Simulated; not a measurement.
**CSO under changes of volume**

One of the cells (25.353 Å³/atom); the others are scaled copies at fixed shape and fractional positions:

```xyz
3
Lattice="3.2940 1.9018 2.0235 -3.2940 1.9018 2.0235 0.0000 -3.8036 2.0235" Properties=species:S:1:pos:R:3 pbc="T T T"
S     0.0000    0.0000    3.2842
O     0.0000    0.0000    6.0189
C     0.0000    0.0000    4.8425
```

The cell comes from a database or a generator and needn't be the stable form of this composition.

* Program: an electronic-structure code
* Functional: PBE
* Potentials or basis: built-in PAW
* Cutoff: 420 eV (not typed: the program's choice for these potentials)
* k mesh: 7 × 7 × 7
* Occupations: fermi-dirac, width 0.05 eV
* Spin: no spin polarisation

```csv
volume (Å³/atom),energy over the lowest point (meV/atom),pressure (GPa),gap on the mesh (eV),largest force (eV/Å)
23.831,20.81,4.5,5.07,2.129
24.338,9.16,2.9,5.02,1.480
24.845,?,?,?,?
25.353,0.00,0.1,4.92,0.956
25.860,1.63,-1.1,4.87,1.373
26.367,6.96,-2.2,4.82,2.057
26.874,15.58,-3.2,4.77,2.696
```

Question: What does the run at 24.845 Å³/atom give?

Answer: Energy over the lowest point 2.35 meV/atom; pressure 1.4 GPa; gap on the mesh 4.97 eV; largest force 0.876 eV/Å.

Worked out: A Birch-Murnaghan fit of order 3 (a polynomial in V^(-2/3)) to the other rows has its minimum at 25.39 Å³/atom with B0 = V·E''(V) = 63 GPa and B' = 3.7 at fixed shape and positions, which overstates the stiffness. It gives 2.37 meV/atom at 24.845 Å³/atom, against the run's 2.35, and -dE/dV = 1.4 GPa, against 1.4. A straight line through the other rows of the gap, of slope -2.49 eV per unit of ln V, gives 4.97 eV, against the run's 4.97.

Energies are extrapolated to zero smearing.

Caveats: odd divisions of the mesh miss points on the zone boundary, where band edges often lie, so the gap on the mesh can be too wide; forces of over 1 eV/Å show positions far from the minimum, so gaps and moduli don't describe the material at rest (some runs).

A mesh can miss the band edges.

Time and hardware: 7 timed runs behind this (PBE single point; inputs of 3 atoms) needed 2.9 to 4.8 s of wall time each (median 3 s), on one thread of Intel Xeon at 2.3 GHz. Launch command: `dft run input.yaml --threads 1 --pin off --max-ram 3584MiB --backend cpu --events-out ev --progress --plain --runs-dir out`. The hosts were shared with other jobs. The program was a development build.
